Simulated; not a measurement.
# RbBr: the effect of functional

Crystal: RbBr.

```
CELL_PARAMETERS angstrom
0.00000 3.49421 3.49421
3.49421 0.00000 3.49421
3.49421 3.49421 0.00000
ATOMIC_POSITIONS crystal
Rb 0.00000 0.00000 0.00000
Br 0.50000 0.50000 0.50000
```

The cell isn't the ideal one: volume scaled by 1.06.

Alike in all runs:

| Item | Value |
| --- | --- |
| Program | unnamed code |
| Task | single point |
| Potentials or basis | all-electron LAPW, scalar-relativistic |
| Cutoff | 114 eV (chosen from the basis error) |
| Basis error allowed | 0.001 eV/atom |
| k mesh | 7 × 7 × 7 |
| Occupations | fermi-dirac, width 0.05 eV |
| Spin | no spin polarisation |

```csv
functional,gap on the mesh (eV),pressure (GPa)
LDA,3.82,-1.8
PBEsol,?,?
r2SCAN,4.82,-0.4
```

Problem. What does the run with functional PBEsol give?

Solution. gap on the mesh 4.09 eV; pressure -0.7 GPa.

Caveats: an odd mesh through Γ misses points on the zone boundary, where band edges often lie.

Wall times with 2 atoms in the input: LDA single point, 4.5 s; PBEsol single point, 4.6 s; r2SCAN single point, 6.5 s. They ran on one thread of Arm Neoverse V1. Each time covers all that its run computed. The hosts were shared, so the times are rough. The program was a development build.
